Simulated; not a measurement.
CdS: energy above lowest point against volume scale

All results are calculated. Free energy against uniform scaling of the volume at fixed shape and fractions; periodic cell, basis, potentials, k mesh and filling as listed.

The cell before it is scaled or strained (space group Fm-3m, No. 225):
```
CdS
1.0
      0.0000     2.7532     2.7532
      2.7532     0.0000     2.7532
      2.7532     2.7532     0.0000
Cd S
1 1
Direct
  0.00000 0.00000 0.00000
  0.50000 0.50000 0.50000
```

Settings of every row: functional PBEsol; dispersion none; potentials all-electron LAPW; k mesh 6x6x6; k shift 0x0x0; occupations fixed; smearing width 0 eV; spin none.

Limits: coarse k mesh, up to 40 meV an atom off; the cell comes from a prototype or a list of computed structures and needn't be the stable phase.

```csv
row,volume scale,V (Å³/atom),energy above lowest point (meV/atom)
1,0.94,19.617,0
2,0.96,20.035,1.7
3,0.98,20.452,?
4,1,20.87,17.3
5,1.02,21.287,30.2
6,1.04,21.704,46
7,1.06,22.122,64.4
```

Question: what energy above lowest point should row 3 give?

Worked fit of energy above lowest point. Take u = (V_r/V)^(2/3) − 1 with V_r = 21.078 Å³ an atom, which is twice the finite (Eulerian) strain; such expansions in the strain, on which the Birch-Murnaghan equation of state is built, carry the rest volume and the bulk modulus. The shown rows have u = 0.04905, 0.03441, 0.00663, -0.00656, -0.01932, -0.03171. Least squares give energy above lowest point = 23.34 − 980.3 × u + 10058 × u² + 4538 × u³ meV/atom; a parabola predicts inner rows, each left out in turn, worse (root mean square 0.092 against 0.021 meV/atom). All shown rows lie on it to the printed digit. Its lowest point lies at u = 0.0472, or V = 19.67 Å³ an atom, and the curvature there gives the bulk modulus at fixed shape and fractions, B = (4/9)(1 + u)² E″(u)/V = 85 GPa. The withheld row has u = 0.0203, so the fit gives 23.34 − 980.3 × (0.0203) + 10058 × (0.0203)² + 4538 × (0.0203)³ = 7.6 meV/atom.

The calculation gave 7.7 meV/atom. The fit lies 0.1 meV/atom (1.3 % of the value, 0.16 % of the column's range) below it, one unit of the last digit.

Cost: 7 timed runs behind this (inputs of 2 atoms) took 3.9 to 4.3 s of wall time each (median 4.2 s), on one thread of Arm Neoverse V1. The hosts were shared with other jobs. The program was a development build.
